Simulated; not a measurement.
# CuSiO3: the effect of functional

CuSiO3:

```
Cu Si O
1.0
     8.95814    0.00000    0.00000
     0.00000    2.86025    0.00000
     0.00000    0.00000    4.91824
Cu Si O
2 2 6
Direct
  0.00000 0.00000 0.50000
  0.50000 0.00000 0.50000
  0.25000 0.50000 0.12214
  0.75000 0.50000 0.87786
  0.75000 0.00000 0.05477
  0.25000 0.00000 0.94523
  0.09725 0.50000 0.30434
  0.90275 0.50000 0.69566
  0.40275 0.50000 0.30434
  0.59725 0.50000 0.69566
```

The cell is a database's computed one.

Alike in all runs:

| Item | Value |
| --- | --- |
| Program | unnamed code |
| Task | band structure |
| Potentials or basis | built-in PAW |
| k mesh | 3 × 9 × 6 |
| Occupations | fermi-dirac, width 0.05 eV |
| Spin | no spin polarisation |

```tsv
functional	cutoff	pressure (GPa)	largest force (eV/Å)
LDA	420 eV (not typed: the program's choice for these potentials)	-8.1	0.62
PBEsol	420 eV (not typed: the program's choice for these potentials)	-3.2	0.60
r2SCAN	500 eV (not typed: the program's choice for these potentials)	?	?
```

Question: What does the run with functional r2SCAN give?

Answer: Pressure -4.4 GPa; largest force 0.44 eV/Å.

Caveats: the run has no spin polarisation; the PAW data sets come from PBE, with cores solved anew for the run's functional, which leaves a small shift of forces and pressure.

Wall-clock times with 10 atoms in the input: PBEsol band structure, 34 s; LDA band structure, 37 s; r2SCAN band structure, 59 s. They ran on 4 threads of AMD EPYC 7571. Launch command: `dft run input.yaml --threads 4 --pin off --max-ram 11264MiB --backend cpu --events-out ev --progress --plain --runs-dir out`. Each time covers all that its run computed. The hosts were shared, and the program was a development build.
